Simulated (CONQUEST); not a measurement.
# BaVO3 (Pm-3m) in CONQUEST: notebook

The runs below take BaVO3 through single point, with PBE.

Program: CONQUEST 1.3. These are calculated values, not measurements. Logs are shortened: lines on timing, memory, paths and dates and some standing lists are left out, and cuts for length are marked.

### 1 The crystal as given

Symmetry: Pm-3m, No. 221, cubic system. Conventional cell: a = 3.982 Å, b = 3.982 Å, c = 3.982 Å, α = 90.00°, β = 90.00°, γ = 90.00°. Ba (site symmetry m-3m) has 12 O at 2.82 Å as nearest neighbours. Around V (site symmetry m-3m) lie 6 O at 1.99 Å. Around O (site symmetry 4/mmm) lie 2 V at 1.99 Å.

The cell comes from a database or a generator and needn't be the stable form of this composition.

### 2 Single point, PBE, collinear spin, ferromagnetic start

The input, Conquest_input:

```
IO.Title BaVO3
IO.Coordinates coords.dat
IO.FractionalAtomicCoords T
IO.Iprint 2
IO.Iprint_init 1
General.NumberOfSpecies 3
General.PseudopotentialType hamann
AtomMove.TypeOfRun static
AtomMove.FullStress T
Grid.GridCutoff 150
DM.SolutionMethod diagon
Diag.MPMesh T
Diag.GammaCentred T
Diag.MPMeshX 5
Diag.MPMeshY 5
Diag.MPMeshZ 5
Diag.kT 0.00183747
minE.SCTolerance 1e-6
SC.MaxIters 100
IO.AtomChargeOutput T
Spin.SpinPolarised T
Spin.FixSpin F
SC.LinearMixingFactor 0.3
SC.MaxPulay 8
IO.DumpChargeDensity T
IO.DumpESPot T
%block ChemicalSpeciesLabel
1 137.330 Ba
2 50.940 V
3 16.000 O
%endblock
%block Ba
Atom.SpinNeUp 5.0000
Atom.SpinNeDn 5.0000
%endblock
%block V
Atom.SpinNeUp 7.5000
Atom.SpinNeDn 5.5000
%endblock
%block O
Atom.SpinNeUp 3.0000
Atom.SpinNeDn 3.0000
%endblock
```

The input, coords.dat:

```
    7.5258059454     0.0000000000     0.0000000000
    0.0000000000     7.5258059454     0.0000000000
    0.0000000000     0.0000000000     7.5258059454
5
  0.0000000000   0.0000000000   0.0000000000 1 T T T
  0.5000000000   0.5000000000   0.5000000000 2 T T T
  0.0000000000   0.5000000000   0.5000000000 3 T T T
  0.5000000000   0.5000000000   0.0000000000 3 T T T
  0.5000000000   0.0000000000   0.5000000000 3 T T T
```

Potentials or basis: PseudoDojo NC PBE, DZP, grid cutoff 150 Ha.

Command:

```
OMP_NUM_THREADS=1 Conquest
```

Output:

```text
Simulation cell dimensions:     7.5258 a0 x     7.5258 a0 x     7.5258 a0

      Atomic coordinates (a0)
         Atom         X         Y         Z  Species
            1    0.0000    0.0000    0.0000        1
            2    3.7629    3.7629    3.7629        2
            3    0.0000    3.7629    3.7629        3
            4    3.7629    3.7629    0.0000        3
            5    3.7629    0.0000    3.7629        3

         Monkhorst-Pack mesh:   5 x   5 x   5 gamma-centred
        This calculation includes non-local pseudopotentials,
         with a maximum core radius of     10.78210748

    Job title: BaVO3
    Job to be run: static calculation

    Ground state search:
      Support functions represented with PAO basis
      1:1 PAO to SF mapping
      Spin-polarised electrons; population difference free
      Solving for the K matrix using diagonalisation
      Using Fermi-Dirac smearing

    Integration grid size:     48 x   48 x   48

    Integration grid spacing:  0.157 a0 x 0.157 a0 x 0.157 a0

    Number of species:  3
    --------------------------------------------------------
    |   #  mass (au)  Charge (e)  SF Rad (a0)  NSF  Label  |
    --------------------------------------------------------
    |   1    137.330      10.000       10.975   14  Ba     |
    |   2     50.940      13.000        7.996   19  V      |
    |   3     16.000       6.000        5.174   13  O      |
    --------------------------------------------------------
          SCF tolerance:                 0.00000100
          SCF iterations:               100

    The functional used will be GGA PBE96

           radial cut-off to be used is taken to be max PAO cut-off radius for this species:   10.782107

           greatest ang. mom. for making density from PAOs:  2

           radial cut-off to be used is taken to be max PAO cut-off radius for this species:    7.775916

           greatest ang. mom. for making density from PAOs:  2

           radial cut-off to be used is taken to be max PAO cut-off radius for this species:    4.914330

           greatest ang. mom. for making density from PAOs:  2
    Minimum blocs/proc is     1728. Maximum blocs/proc is     1728
    set_atom_dens: In set_atomic_density, electrons (spin=1):      21.500000000000
    set_atom_dens: In set_atomic_density, electrons (spin=2):      19.500000000000
 matrix_size & matrix_size_padH =           72          72

    Screened ion int: energy:    -114.639897558407 Ha

    new_SC_potl: Starting.  Tolerance:  0.10000E-05

    PulayMixSC: Starting Pulay mixing, A_up =  0.300 A_dn =  0.300
    PulayMixSC: Spin populations are to be relaxed.
          Harris-Foulkes Energy            :      -151.902454873533344 Ha
          GroundState Energy (E-(1/2)TS)   :      -151.902648463519483 Ha
          Free Energy (E-TS)               :      -151.902842053505651 Ha
          DFT Total Energy                 :      -151.181072783169270 Ha
          Total number of electrons        :        41.000000000001315
          Number of electrons spin up      :        21.500000000001744
          Number of electrons spin down    :        19.499999999999570
          Spin polarisation (NeUP - NeDN)  :         2.000000000002174
    PulayMixSC: Pulay iteration     1 residual:              0.10539E-01
          Harris-Foulkes Energy            :      -151.744739223080501 Ha
          GroundState Energy (E-(1/2)TS)   :      -151.745056097937692 Ha
          Free Energy (E-TS)               :      -151.745372972794854 Ha
          DFT Total Energy                 :      -151.538128314299485 Ha
          Total number of electrons        :        41.000004015142665
          Number of electrons spin up      :        21.350000744124102
          Number of electrons spin down    :        19.650003271018559
          Spin polarisation (NeUP - NeDN)  :         1.699997473105544
    PulayMixSC: Pulay iteration     2 residual:              0.59442E-02
          Harris-Foulkes Energy            :      -151.727465434610366 Ha
          GroundState Energy (E-(1/2)TS)   :      -151.727646533289800 Ha
          Free Energy (E-TS)               :      -151.727827631969205 Ha
          DFT Total Energy                 :      -151.692964843418451 Ha
          Total number of electrons        :        41.000007004869545
          Number of electrons spin up      :        21.261148148334392
          Number of electrons spin down    :        19.738858856535156
          Spin polarisation (NeUP - NeDN)  :         1.522289291799236
    PulayMixSC: Pulay iteration     3 residual:              0.32453E-02
          Harris-Foulkes Energy            :      -151.729305916921362 Ha
          GroundState Energy (E-(1/2)TS)   :      -151.729590311447112 Ha
          Free Energy (E-TS)               :      -151.729874705972833 Ha
          DFT Total Energy                 :      -151.684209617268237 Ha
          Total number of electrons        :        41.000012461895111
          Number of electrons spin up      :        21.097508068282682
          Number of electrons spin down    :        19.902504393612425
          Spin polarisation (NeUP - NeDN)  :         1.195003674670257
    PulayMixSC: Pulay iteration     4 residual:              0.26660E-02
          Harris-Foulkes Energy            :      -151.723695772624183 Ha
          GroundState Energy (E-(1/2)TS)   :      -151.723971868763584 Ha
          Free Energy (E-TS)               :      -151.724247964902958 Ha
          DFT Total Energy                 :      -151.723649520000038 Ha
          Total number of electrons        :        41.000017738332168
          Number of electrons spin up      :        20.946767544663921
          Number of electrons spin down    :        20.053250193668248
          Spin polarisation (NeUP - NeDN)  :         0.893517350995673
    PulayMixSC: Pulay iteration     5 residual:              0.23495E-03
          Harris-Foulkes Energy            :      -151.723739461856582 Ha
          GroundState Energy (E-(1/2)TS)   :      -151.724025345808059 Ha
          Free Energy (E-TS)               :      -151.724311229759508 Ha
          DFT Total Energy                 :      -151.723275341547293 Ha
          Total number of electrons        :        41.000017124621039
          Number of electrons spin up      :        20.958087512408778
          Number of electrons spin down    :        20.041929612212261
          Spin polarisation (NeUP - NeDN)  :         0.916157900196517
    PulayMixSC: Pulay iteration     6 residual:              0.30237E-03
          Harris-Foulkes Energy            :      -151.723739835081744 Ha
          GroundState Energy (E-(1/2)TS)   :      -151.724025996059055 Ha
          Free Energy (E-TS)               :      -151.724312157036366 Ha
          DFT Total Energy                 :      -151.723281497667500 Ha
          Total number of electrons        :        41.000017122367865
          Number of electrons spin up      :        20.957612772761138
          Number of electrons spin down    :        20.042404349606731
          Spin polarisation (NeUP - NeDN)  :         0.915208423154407
    PulayMixSC: Pulay iteration     7 residual:              0.30013E-03
          Harris-Foulkes Energy            :      -151.723734329682031 Ha
          GroundState Energy (E-(1/2)TS)   :      -151.724021718644394 Ha
          Free Energy (E-TS)               :      -151.724309107606729 Ha
          DFT Total Energy                 :      -151.723347907005291 Ha
          Total number of electrons        :        41.000019973556896
          Number of electrons spin up      :        20.954592041330486
          Number of electrons spin down    :        20.045427932226410
          Spin polarisation (NeUP - NeDN)  :         0.909164109104076
    PulayMixSC: Pulay iteration     8 residual:              0.28544E-03
          Harris-Foulkes Energy            :      -151.723846649786992 Ha
          GroundState Energy (E-(1/2)TS)   :      -151.724121220854954 Ha
          Free Energy (E-TS)               :      -151.724395791922916 Ha
          DFT Total Energy                 :      -151.723569695612639 Ha
          Total number of electrons        :        41.000042450873423
          Number of electrons spin up      :        20.905329558499002
          Number of electrons spin down    :        20.094712892374421
          Spin polarisation (NeUP - NeDN)  :         0.810616666124581
    PulayMixSC: Pulay iteration     9 residual:              0.19191E-03
          Harris-Foulkes Energy            :      -151.723825276678213 Ha
          GroundState Energy (E-(1/2)TS)   :      -151.724074528867419 Ha
          Free Energy (E-TS)               :      -151.724323781056654 Ha
          DFT Total Energy                 :      -151.723851104546100 Ha
          Total number of electrons        :        41.000037959553545
          Number of electrons spin up      :        20.853724216130050
          Number of electrons spin down    :        20.146313743423494
          Spin polarisation (NeUP - NeDN)  :         0.707410472706556
    PulayMixSC: Pulay iteration    10 residual:              0.20149E-03
          Harris-Foulkes Energy            :      -151.723834053555265 Ha
          GroundState Energy (E-(1/2)TS)   :      -151.724099426269561 Ha
          Free Energy (E-TS)               :      -151.724364798983828 Ha
          DFT Total Energy                 :      -151.723834360369665 Ha
          Total number of electrons        :        41.000035915950221
          Number of electrons spin up      :        20.890659022551869
          Number of electrons spin down    :        20.109376893398355
          Spin polarisation (NeUP - NeDN)  :         0.781282129153514
    PulayMixSC: Pulay iteration    11 residual:              0.21287E-04
          Harris-Foulkes Energy            :      -151.723838372016047 Ha
          GroundState Energy (E-(1/2)TS)   :      -151.724102383986462 Ha
          Free Energy (E-TS)               :      -151.724366395956878 Ha
          DFT Total Energy                 :      -151.723832508217697 Ha
          Total number of electrons        :        41.000017952396085
          Number of electrons spin up      :        20.888678880455252
          Number of electrons spin down    :        20.111339071940833
          Spin polarisation (NeUP - NeDN)  :         0.777339808514419
    PulayMixSC: Pulay iteration    12 residual:              0.26039E-04
          Harris-Foulkes Energy            :      -151.723845088880978 Ha
          GroundState Energy (E-(1/2)TS)   :      -151.724104800881832 Ha
          Free Energy (E-TS)               :      -151.724364512882687 Ha
          DFT Total Energy                 :      -151.723845532260867 Ha
          Total number of electrons        :        41.000015598029208
          Number of electrons spin up      :        20.882115639908051
          Number of electrons spin down    :        20.117899958121154
          Spin polarisation (NeUP - NeDN)  :         0.764215681786897
    PulayMixSC: Pulay iteration    13 residual:              0.26997E-04
    PulayMixSC: Pulay iteration is reset !!  at  13 th iteration
          Harris-Foulkes Energy            :      -151.723841557245123 Ha
          GroundState Energy (E-(1/2)TS)   :      -151.724103453757550 Ha
          Free Energy (E-TS)               :      -151.724365350269977 Ha
          DFT Total Energy                 :      -151.723841584827113 Ha
          Total number of electrons        :        41.000016042905116
          Number of electrons spin up      :        20.886245640601878
          Number of electrons spin down    :        20.113770402303242
          Spin polarisation (NeUP - NeDN)  :         0.772475238298636
    PulayMixSC: Pulay iteration    14 residual:              0.64732E-05
          Harris-Foulkes Energy            :      -151.723839824265866 Ha
          GroundState Energy (E-(1/2)TS)   :      -151.724102483509796 Ha
          Free Energy (E-TS)               :      -151.724365142753697 Ha
          DFT Total Energy                 :      -151.723839822855098 Ha
          Total number of electrons        :        41.000016497328410
          Number of electrons spin up      :        20.887516901265897
          Number of electrons spin down    :        20.112499596062513
          Spin polarisation (NeUP - NeDN)  :         0.775017305203384
    PulayMixSC: Pulay iteration    15 residual:              0.58946E-06
    PulayMixSC: Reached SCF tolerance of  0.58946E-06 after     15 iterations
      | Number of electrons (u/d)=        20.887517       20.112500
      |* band energy as 2Tr[K.H] =       -37.138830541201692 Ha
      |  screened ion-ion energy =      -114.639897558407412 Ha
      |  Ha correction           =        -0.074986015288327 Ha
      |  XC correction           =         0.129860736457440 Ha
      | GS Energy as E-(1/2)TS   =      -151.724102483509796 Ha
      | Free Energy as E-TS      =      -151.724365142753697 Ha
      |* Harris-Foulkes energy   =      -151.723839824265866 Ha
      |* DFT total energy        =      -151.723839822855098 Ha
      |  estimated accuracy      =        -0.000000001410768 Ha

    force: Forces on atoms (Ha/a0)
    force:  Atom   X              Y              Z
    force:     1   0.0000000000  -0.0000000000  -0.0000000000
    force:     2  -0.0000000000   0.0000000000   0.0000000000
    force:     3  -0.0000000000  -0.0000000000   0.0000000000
    force:     4  -0.0000000000  -0.0000000000  -0.0000000000
    force:     5  -0.0000000000   0.0000000000  -0.0000000000

    force: Maximum force :        0.00000000(Ha/a0) on atom         1 in z direction
    force: Force Residual:        0.00000000 Ha/a0
    force: Total stress:          1.24954345     0.00000000     0.00000000 GPa
                             0.00000000     1.24954345     0.00000000
                             0.00000000     0.00000000     1.24954345
    force: Average pressure:     -1.24954345 GPa

    force: Finished force
    get_E_and_F: Change in energy during last step of electronic optimisation:  0.17330E-05

    BIBLIOGRAPHY: Please consider citing the following references in the conquest.bib file

    CONQUEST:         Bowler2002pt, Miyazaki2004, Nakata2020
    Basis:            Bowler2019
    DM:               Bowler:2006xr
    Pseudopotentials: Hamann2013, Bowler2019
    XC functional:    Perdew1996
```

Run time: 5.7 min. Hardware: 1 thread of Intel Xeon Platinum 8488C (Sapphire Rapids), shared host; peak memory 1.8 GiB.

What came out:

- Free energy: -4128.6303 eV
- Pressure: -1.2 GPa
- Band gap on the k mesh: none (metal or under the smearing width)
- Net moment: 0.78 μB per cell
- Site moments: Ba -0.02; V +0.91; O -0.04 μB
- Mulliken charges: Ba +1.27; V +1.21; O -0.83 e

Caveat: Mulliken charges move with the basis; the basis of atomic orbitals isn't converged, which shifts pressures, moduli and gaps; semilocal functionals often make such compounds metallic where correlation or magnetic order opens a gap, which also shifts bond lengths. With open d or f shells a metallic result of PBE can be an artefact of self-interaction; +U or a hybrid may open a gap.

### 3 Single point, PBE, collinear spin, ferromagnetic start (atoms moved at random, drawn with an rms of 0.05 Å)

Conquest_input, as its differences from that of step 2:

```diff
@@ -24,4 +24,2 @@
 SC.MaxPulay 8
-IO.DumpChargeDensity T
-IO.DumpESPot T
 %block ChemicalSpeciesLabel
```

The input, coords.dat:

```
    7.5258059454     0.0000000000     0.0000000000
    0.0000000000     7.5258059454     0.0000000000
    0.0000000000     0.0000000000     7.5258059454
5
  0.0101540000   0.9968530000   0.0047980000 1 T T T
  0.5001700000   0.4969930000   0.4925160000 2 T T T
  0.9927190000   0.4922610000   0.4985470000 3 T T T
  0.4808400000   0.4935040000   0.0025530000 3 T T T
  0.4901790000   0.9952590000   0.4962950000 3 T T T
```

Potentials or basis: PseudoDojo NC PBE, DZP, grid cutoff 150 Ha.

Command:

```
OMP_NUM_THREADS=1 Conquest
```

It took 6.9 min on 1 thread of Intel Xeon Platinum 8488C (Sapphire Rapids), shared host; peak memory 1.8 GiB.

It converged, with:

```yaml
Free_energy: -4128.5885 eV
Pressure: -0.7 GPa
Largest_force: 0.581 eV/Å
Band_gap_on_the_k_mesh: none (metal or under the smearing width)
Net_moment: 0.81 μB per cell
Site_moments: Ba -0.02; V +0.96; O -0.04 μB
Mulliken_charges: Ba +1.27; V +1.22; O -0.83 e
```

Forces in eV/Å, atoms in the order of the input:
```
Ba  -0.518 -0.057 -0.256
V   -0.057 -0.087  0.095
O   -0.272  0.131  0.055
O    0.535  0.118 -0.028
O    0.287 -0.096  0.127
```

Stress tensor (GPa, compression positive):
```
-0.64  0.02 -0.01
 0.02 -0.91  0.01
-0.01  0.01 -0.56
```

Caveat: Mulliken charges move with the basis; the basis of atomic orbitals isn't converged, which shifts pressures, moduli and gaps; semilocal functionals often make such compounds metallic where correlation or magnetic order opens a gap, which also shifts bond lengths. Spin-orbit coupling is left out, which matters for the levels of Ba.
